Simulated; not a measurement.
# LiIrF6 (database structure, charge +2): how the settings move a single-point run

How sensitive is a single-point run of LiIrF6 (database structure, charge +2) to its settings? A reference run comes first, then four runs with altered input.

Computed with an electronic-structure code (reference: DFT r2SCAN, plane waves, PAW, scalar-relativistic, no spin polarisation, unless a step's input says otherwise).

**1. Starting point**

Symmetry: R-3, No. 148, trigonal system. The conventional cell has a = 5.092 Å, b = 5.092 Å, c = 13.707 Å, α = 90.00°, β = 90.00°, γ = 120.00°. Li (site symmetry -3) is surrounded by 6 F at 2.05 Å. Around Ir (site symmetry -3) lie 6 F at 1.89 Å. Around F (site symmetry 1) lie 1 Ir at 1.89 Å and 1 Li at 2.05 Å.

Coordinates:

```
Li Ir F
1.0
     2.54577    4.40941    0.00000
    -2.54577    4.40941    0.00000
    -2.54577    1.46980    4.56898
Li Ir F
1 1 6
Direct
  0.50000 0.00000 0.50000
  0.00000 0.00000 0.00000
  0.23800 0.12480 0.76090
  0.63720 0.47710 0.76090
  0.88570 0.87630 0.76090
  0.76200 0.87520 0.23910
  0.36280 0.52290 0.23910
  0.11430 0.12370 0.23910
```

**2. The reference run**

Contents of input.yaml:

```yaml
crystal:
  lattice:
    - [2.545773, 4.409409, 0.0]
    - [-2.545773, 4.409409, 0.0]
    - [-2.545773, 1.4698, 4.568981]
  atoms:
    - { symbol: Li, position: [0.5, 0.0, 0.5] }
    - { symbol: Ir, position: [0.0, 0.0, 0.0] }
    - { symbol: F, position: [0.238, 0.1248, 0.7609] }
    - { symbol: F, position: [0.6372, 0.4771, 0.7609] }
    - { symbol: F, position: [0.8857, 0.8763, 0.7609] }
    - { symbol: F, position: [0.762, 0.8752, 0.2391] }
    - { symbol: F, position: [0.3628, 0.5229, 0.2391] }
    - { symbol: F, position: [0.1143, 0.1237, 0.2391] }
  symmetry: { tolerance: 0.0003 }
kpoints:
  mp_grid: { grid: [5, 5, 5], shift: [0, 0, 0] }
magnetization:
  spin_polarized: false
scf:
  occupations: { method: fermi_dirac, width: 0.0673 }
hamiltonian:
  pseudopotentials: { kind: paw }
  xc: r2scan
total_charge: 2
basis:
  ecutwfc: 500
output:
  forces: true
  stress: true
  eigenvalues: true
  write_density: true
  write_potential: true
  elf: true
  volumetric_format: npy
```

Launch:

```bash
dft run input.yaml --threads 1 --pin off --max-ram 2560MiB --backend cpu --events-out ev --progress --plain --runs-dir out
```

The program printed, shortened:

```text
Warning: RAYON_NUM_THREADS=1 ignored (pool sized by the plan → 1); use --threads N
[...]
Pseudopotentials: kind: paw
Pseudopotential: Li, paw, valence charge 3, recommended cutoff 500 eV (meta_gga), Li.paw
Pseudopotential: Ir, paw, valence charge 17, recommended cutoff 500 eV (meta_gga), Ir.paw
Pseudopotential: F, paw, valence charge 7, recommended cutoff 500 eV (meta_gga), F.paw
Functional definition: r2SCAN
[...]
Crystal: 8 atoms, lattice volume = 102.577 Å³
Basis set: ecut = 500 eV, 2615 PW (Γ), exchange–correlation on 160×160×160 points (64 copies of the dense FFT grid, shifted against one another)
Bands: 38, of which v1, the nominal top of the filled ones, is band 30 counted from 1 (29 counted from 0)
Symmetry: 6 space group operations
Space group: R-3 (ITA 148), of the structure as read, at distance tolerance 1.4e-3 Å
k-points: 23 of 125
[...]
SCF iter   1: F=—  HF=-17015.589230 eV  |F-HF|=—  |Δ(HF+E_count)|=         —  Δρ=6.48e-2  dr2=2.99e0  dr2_τ=3.41e-1  ethr=1.77e-3  ⟨swp⟩=6.7  Hψ=3745  notcnv=0  defer=1
[...]
SCF iter  10: F=-17014.796527 eV  HF=-17014.796527 eV  |F-HF|=1.58e-9  |Δ(HF+E_count)|=   6.20e-7  Δρ=8.74e-6  dr2=5.77e-8  dr2_τ=9.68e-9  ethr=1.67e-10  ⟨swp⟩=14.9  Hψ=6441  notcnv=0
[...]
SCF converged after 10 iterations
Free energy (F): -17014.796527 eV
[...]
E sigma→0 (E₀):  -17014.701070 eV
Entropy (-TS):   -0.190914 eV (-23.864 meV/atom)
Fermi energy:    0.940111 eV
[...]
--- Forces (eV/Å), atoms counted from 1 ---
  atom   1  Li     0.00000000     0.00000000     0.00000000
  atom   2  Ir     0.00000000    -0.00000000     0.00000000
  atom   3  F     -1.05066148    -1.22805896     1.22464483
  atom   4  F      1.58886065    -0.29587065     1.22464514
  atom   5  F     -0.53819917     1.52392841     1.22464573
  atom   6  F      1.05066148     1.22805896    -1.22464483
  atom   7  F     -1.58886065     0.29587065    -1.22464514
  atom   8  F      0.53819917    -1.52392841    -1.22464573
[...]
--- Stress (GPa, compression-positive) ---
       -9.078549      -0.000005      -0.000000
        0.000005      -9.078549       0.000000
        0.000000       0.000000      -9.566152
  P = ⅓ Tr σ = -9.2411 GPa (-92.411 kbar)
--- Band table (eV; the first three rows and the last of 23) ---
[...]
```

It took 14 s on 1 thread of Intel Xeon 6975P-C (Granite Rapids), shared host; peak memory 0.72 GiB.

**3. Changed: xc pbesol, ecutrho_ratio 8**

Changes to input.yaml since step 2:

```diff
@@ -23,3 +23,3 @@
   pseudopotentials: { kind: paw }
-  xc: r2scan
+  xc: pbesol
 total_charge: 2
@@ -27,2 +27,3 @@
   ecutwfc: 500
+  ecutrho_ratio: 8
 output:
@@ -31,5 +32 @@
   eigenvalues: true
-  write_density: true
-  write_potential: true
-  elf: true
-  volumetric_format: npy
```

Launch:

```bash
dft run input.yaml --threads 1 --pin off --max-ram 2560MiB --backend cpu --events-out ev --progress --plain --runs-dir out
```

The program printed, shortened:

```text
Warning: RAYON_NUM_THREADS=1 ignored (pool sized by the plan → 1); use --threads N
[...]
[... 1 set-up line as earlier in the session ...]
Pseudopotential: Li, paw, valence charge 3, recommended cutoff 420 eV (normal), Li.paw
Pseudopotential: Ir, paw, valence charge 17, recommended cutoff 420 eV (normal), Ir.paw
Pseudopotential: F, paw, valence charge 7, recommended cutoff 420 eV (normal), F.paw
Functional definition: PBEsol
[...]
Crystal: 8 atoms, lattice volume = 102.577 Å³
Basis set: ecut = 500 eV, 2615 PW (Γ), exchange–correlation on 108×108×120 points (8 copies of the dense FFT grid, shifted against one another)
Bands: 38, of which v1, the nominal top of the filled ones, is band 30 counted from 1 (29 counted from 0)
[... 2 set-up lines as earlier in the session ...]
k-points: 23 of 125
[...]
SCF converged after 10 iterations
Free energy (F): -16807.504466 eV
[...]
E sigma→0 (E₀):  -16807.410070 eV
Entropy (-TS):   -0.188792 eV (-23.599 meV/atom)
Fermi energy:    1.443098 eV
[...]
--- Forces (eV/Å), atoms counted from 1 ---
  atom   1  Li     0.00000000    -0.00000000     0.00000000
  atom   2  Ir     0.00000000     0.00000000     0.00000000
  atom   3  F     -1.01265286    -1.16562469     1.17578027
  atom   4  F      1.51578669    -0.29417134     1.17578055
  atom   5  F     -0.50313383     1.45979487     1.17578113
  atom   6  F      1.01265286     1.16562469    -1.17578027
  atom   7  F     -1.51578669     0.29417134    -1.17578055
  atom   8  F      0.50313383    -1.45979487    -1.17578113
[...]
--- Stress (GPa, compression-positive) ---
       -7.573890      -0.000006      -0.000000
        0.000006      -7.573890       0.000000
        0.000000       0.000000      -8.117385
  P = ⅓ Tr σ = -7.7551 GPa (-77.551 kbar)
--- Band table (eV; the first three rows and the last of 23) ---
[...]
```

Wall time 4.9 s (1 thread of Intel Xeon 6975P-C (Granite Rapids), shared host); peak memory 0.6 GiB.

Total energies don't compare across a change of functional; the pressure goes from -9.2 to -7.8 GPa and the largest force goes from 2.03 to 1.94 eV/Å. The numerical grids changed too.

**4. Changing settings: occupations.method cold, occupations.width 0.005, chi_scale 0.0**

Changes to input.yaml since step 2:

```diff
@@ -20,3 +20,4 @@
 scf:
-  occupations: { method: fermi_dirac, width: 0.0673 }
+  occupations: { method: cold, width: 0.005 }
+  initial_density: { chi_scale: 0.0 }
 hamiltonian:
@@ -31,5 +32 @@
   eigenvalues: true
-  write_density: true
-  write_potential: true
-  elf: true
-  volumetric_format: npy
```

Launch:

```bash
dft run input.yaml --threads 1 --pin off --max-ram 2560MiB --backend cpu --events-out ev --progress --plain --runs-dir out
```

The program printed, shortened:

```text
Warning: RAYON_NUM_THREADS=1 ignored (pool sized by the plan → 1); use --threads N
[...]
[... 5 set-up lines as earlier in the session ...]
[...]
Crystal: 8 atoms, lattice volume = 102.577 Å³
Basis set: ecut = 500 eV, 2615 PW (Γ), exchange–correlation on 160×160×160 points (64 copies of the dense FFT grid, shifted against one another)
Bands: 38, of which v1, the nominal top of the filled ones, is band 30 counted from 1 (29 counted from 0)
[... 2 set-up lines as earlier in the session ...]
k-points: 23 of 125
[...]
Fermi energy:    0.956081 eV
Step filling:    the computed levels leave a gap of 0.0067 eV = 1.3 smearing widths at the electron count; against every level under it full and every level over it empty, smearing changes F+E_penalty+E_count by +0.061 meV and its σ→0 estimate by +0.049 meV
[...]
--- Forces (eV/Å), atoms counted from 1 ---
  atom   1  Li     0.00000000     0.00000000     0.00000000
  atom   2  Ir     0.00000000     0.00000000     0.00000000
  atom   3  F     -1.03907139    -1.22104146     1.22320789
  atom   4  F      1.57698827    -0.28934210     1.22320819
  atom   5  F     -0.53791688     1.51038235     1.22320878
  atom   6  F      1.03907139     1.22104146    -1.22320789
  atom   7  F     -1.57698827     0.28934210    -1.22320819
  atom   8  F      0.53791688    -1.51038235    -1.22320878
[...]
--- Stress (GPa, compression-positive) ---
       -9.309711      -0.000000      -0.000000
        0.000000      -9.309711       0.000000
        0.000000       0.000000      -9.805469
  P = ⅓ Tr σ = -9.4750 GPa (-94.750 kbar)
--- Band table (eV; the first three rows and the last of 23) ---
[...]
```

Wall time 9.5 s (1 thread of Intel Xeon 6975P-C (Granite Rapids), shared host); peak memory 0.73 GiB.

Changing the smearing and start moves the energy by +2.0 meV/atom (σ→0 values).

**5. Changing settings: accuracy high**

Changes to input.yaml since step 2:

```diff
@@ -31,5 +31,2 @@
   eigenvalues: true
-  write_density: true
-  write_potential: true
-  elf: true
-  volumetric_format: npy
+accuracy: high
```

Launch:

```bash
dft run input.yaml --threads 1 --pin off --max-ram 2560MiB --backend cpu --events-out ev --progress --plain --runs-dir out
```

The program printed, shortened:

```text
Warning: RAYON_NUM_THREADS=1 ignored (pool sized by the plan → 1); use --threads N
[...]
[... 5 set-up lines as earlier in the session ...]
[...]
Crystal: 8 atoms, lattice volume = 102.577 Å³
Basis set: ecut = 500 eV, 2615 PW (Γ), exchange–correlation on 225×225×225 points (125 copies of the dense FFT grid, shifted against one another)
Bands: 38, of which v1, the nominal top of the filled ones, is band 30 counted from 1 (29 counted from 0)
[... 2 set-up lines as earlier in the session ...]
k-points: 23 of 125
[...]
SCF converged after 13 iterations
Free energy (F): -17014.796533 eV
[...]
E sigma→0 (E₀):  -17014.701075 eV
Entropy (-TS):   -0.190916 eV (-23.865 meV/atom)
Fermi energy:    0.940139 eV
[...]
--- Forces (eV/Å), atoms counted from 1 ---
  atom   1  Li     0.00000000    -0.00000000     0.00000000
  atom   2  Ir     0.00000000     0.00000000     0.00000000
  atom   3  F     -1.05070740    -1.22804971     1.22470371
  atom   4  F      1.58887560    -0.29591505     1.22470402
  atom   5  F     -0.53816820     1.52396355     1.22470461
  atom   6  F      1.05070740     1.22804971    -1.22470371
  atom   7  F     -1.58887560     0.29591505    -1.22470402
  atom   8  F      0.53816820    -1.52396355    -1.22470461
[...]
--- Stress (GPa, compression-positive) ---
       -9.080028      -0.000000      -0.000000
        0.000000      -9.080028       0.000000
        0.000000       0.000000      -9.566579
  P = ⅓ Tr σ = -9.2422 GPa (-92.422 kbar)
--- Band table (eV; the first three rows and the last of 23) ---
[...]
```

It took 18 s on 1 thread of Intel Xeon 6975P-C (Granite Rapids), shared host; peak memory 1.2 GiB.

Changing the accuracy level leaves the energy as it was (0.0 meV/atom).

**6. A further run, with the input changed**

Changes to input.yaml since step 2:

```diff
@@ -2,5 +2,5 @@
   lattice:
-    - [2.545773, 4.409409, 0.0]
-    - [-2.545773, 4.409409, 0.0]
-    - [-2.545773, 1.4698, 4.568981]
+    - [4.81081368, 8.33257527, 0.0]
+    - [-4.81081368, 8.33257527, 0.0]
+    - [-4.81081368, 2.77751942, 8.63412265]
   atoms:
@@ -21,2 +21,3 @@
   occupations: { method: fermi_dirac, width: 0.0673 }
+  max_iter: 75
 hamiltonian:
@@ -31,5 +32 @@
   eigenvalues: true
-  write_density: true
-  write_potential: true
-  elf: true
-  volumetric_format: npy
```

Launch:

```bash
dft run input.yaml --threads 1 --pin off --max-ram 2560MiB --backend cpu --events-out ev --progress --plain --runs-dir out
```

The program printed, shortened:

```text
Warning: crystal.lattice misses the space group found at crystal.symmetry.tolerance 3.0e-4 in a digit that the deck types, which is why this is a warning: making the lattice exact moves one of its numbers by a whole unit of that number's last typed decimal, or more. The operation that it [...]
Warning: RAYON_NUM_THREADS=1 ignored (pool sized by the plan → 1); use --threads N
[...]
[... 5 set-up lines as earlier in the session ...]
[...]
Crystal: 8 atoms, lattice volume = 692.223 Å³
Basis set: ecut = 500 eV, 17629 PW (Γ), exchange–correlation on 288×288×300 points (64 copies of the dense FFT grid, shifted against one another)
Bands: 38, of which v1, the nominal top of the filled ones, is band 30 counted from 1 (29 counted from 0)
[... 1 set-up line as earlier in the session ...]
[...]
SCF iter  37: F=-16967.822930 eV  HF=-16967.822930 eV  |F-HF|=3.70e-8  |Δ(HF+E_count)|=   4.18e-8  Δρ=6.79e-6  dr2=7.05e-8  dr2_τ=8.01e-9  ethr=1.67e-10  ⟨swp⟩=3.3  Hψ=2968  notcnv=0
[...]
SCF converged after 37 iterations
Free energy (F): -16967.822930 eV
[...]
E sigma→0 (E₀):  -16967.379779 eV
Entropy (-TS):   -0.886303 eV (-110.788 meV/atom)
Fermi energy:    -9.307142 eV
[...]
--- Forces (eV/Å), atoms counted from 1 ---
  atom   1  Li     0.00000000    -0.00000000     0.00000000
  atom   2  Ir     0.00000000     0.00000000     0.00000000
  atom   3  F     -0.23346679    -0.35416223     0.29621223
  atom   4  F      0.42344680    -0.02510720     0.29621233
  atom   5  F     -0.18998001     0.37926914     0.29621247
  atom   6  F      0.23346679     0.35416223    -0.29621223
  atom   7  F     -0.42344680     0.02510720    -0.29621233
  atom   8  F      0.18998001    -0.37926914    -0.29621247
[...]
--- Stress (GPa, compression-positive) ---
       -1.236776       0.000004       0.000000
       -0.000004      -1.236776      -0.000000
       -0.000000      -0.000000      -1.216634
  P = ⅓ Tr σ = -1.2301 GPa (-12.301 kbar)
--- Band table (eV; the first three rows and the last of 23) ---
[...]
```

Run time: 2.7 min. Hardware: 1 thread of Intel Xeon 6975P-C (Granite Rapids), shared host; peak memory 2.5 GiB.

**7. Can this result be trusted?**

The program finished normally, with warnings (open shared shell at semilocal close, structure snapped to symmetry). Its log warns: «crystal.lattice misses the space group found at crystal.symmetry.tolerance 3.0e-4 in a digit that the deck types ...»

A unit slip: numbers in bohr are taken as ångström. The shortest distance in the input is 3.56 Å, between atoms 2 (Ir) and 5 (F).

Remedy: divide the lengths by 1.8897.

Changing the structure moves the energy by +5.87 eV/atom, and the pressure goes from -9.2 to -1.2 GPa and the largest force goes from 2.03 to 0.52 eV/Å.

**8. Side by side**

| run | ending | energy change | pressure (GPa) | gap (eV) | force (eV/Å) | cycles | time |
| --- | --- | --- | --- | --- | --- | --- | --- |
| reference | converged | 0 | -9.2 | 0.00 | 2.03 | 10 | 14 s |
| 1: xc pbesol, ecutrho_ratio 8 | converged | not comparable | -7.8 | 0.00 | 1.94 | 10 | 4.9 s |
| 2: occupations.method cold, occupations.width 0.005, chi_scale 0.0 | converged | +2.0 meV/atom (σ→0) | -9.5 | 0.00 | 2.02 | 11 | 9.5 s |
| 3: accuracy high | converged | 0.0 meV/atom | -9.2 | 0.00 | 2.03 | 13 | 18 s |
| 4: structure | converged | +5.87 eV/atom | -1.2 | 0.00 | 0.52 | 37 | 2.7 min |

Times don't compare one to one where runs were asked for different outputs or read a saved state (see the inputs); cycles may leave out searches for a lower state.

Residual by cycle in the longest SCF loop of each run; runs are numbered as in the table. The quantity is the density residual dr2, in eV.

| cycle | reference | run 1 | run 2 | run 3 | run 4 |
| --- | --- | --- | --- | --- | --- |
| 1 | 2.99 | 4.23 | 40.8 | 2.99 | 67.5 |
| 4 | 0.0475 | 0.371 | 0.28 | 0.0481 | 223 |
| 8 | 1.2e-5 | 1.7e-5 | 1.5e-4 | 1.3e-5 | 56.4 |
| 11 | - | - | 2.9e-9 | 8.0e-10 | 20.6 |
| 14 | - | - | - | - | 11.3 |
| 17 | - | - | - | - | 7.53 |
| 21 | - | - | - | - | 2.1 |
| 24 | - | - | - | - | 0.324 |
| 27 | - | - | - | - | 0.00911 |
| 30 | - | - | - | - | 1.9e-4 |
| 34 | - | - | - | - | 1.6e-5 |
| 37 | - | - | - | - | 7.1e-8 |

Of the variants the dearest is «structure» (2.7 min), the cheapest «xc pbesol, ecutrho_ratio 8» (4.9 s), on a shared host. The reference has no spin polarisation; with Ir present, a magnetic state may lie lower.

The reference is no final answer either: its mesh is coarse for a cell with so small a gap or none; the charged cell sits in a uniform background, which enters energy and pressure; the cell is far from equilibrium (-9 GPa, forces up to 2.0 eV/Å), so its values aren't those of the relaxed material.
